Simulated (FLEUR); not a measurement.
**TaAl3: equation of state with PBE**

The system is TaAl3.

```
Ta Al
1.0
    -1.92060    1.92060    4.27010
     1.92060   -1.92060    4.27010
     1.92060    1.92060   -4.27010
Ta Al
1 3
Direct
  0.50000 0.50000 0.00000
  0.25000 0.75000 0.50000
  0.75000 0.25000 0.50000
  0.00000 0.00000 0.00000
```

```yaml
Program: FLEUR MaX-R8.1 (later development tree)
Task: equation of state
Functional: PBE
Potentials_or_basis: all-electron
Basis: FLAPW
Kmax: 5.1 1/bohr
k_mesh: 10 × 10 × 10
Occupations: fermi-dirac, width 0.05 eV
Spin: no spin polarisation
Gmax: 15.8 1/bohr
Muffin-tin_radii: Ta 2.66, Al 1.92 bohr
lmax: Ta 11, Al 8
Local_orbitals_a_species: Ta 4, Al 4
```

| Property | Result |
| --- | --- |
| Equilibrium volume | 15.94 Å³/atom |
| Bulk modulus at fixed shape and positions | 131 GPa |
| Pressure derivative of the bulk modulus | 4.0 |

Energy against volume, from the lowest point:
| volume (Å³/atom) | energy (meV/atom) |
| --- | --- |
| 14.806 | 36.68 |
| 15.121 | 18.21 |
| 15.436 | 6.35 |
| 15.751 | 0.47 |
| 16.066 | 0.00 |
| 16.381 | 4.43 |
| 16.696 | 13.29 |

Caveat: the cell was scaled at fixed shape and fractional positions, which overstates the stiffness of a crystal with free parameters, most of all of layers and chains. Spin-orbit coupling is left out, which matters for the levels of Ta.
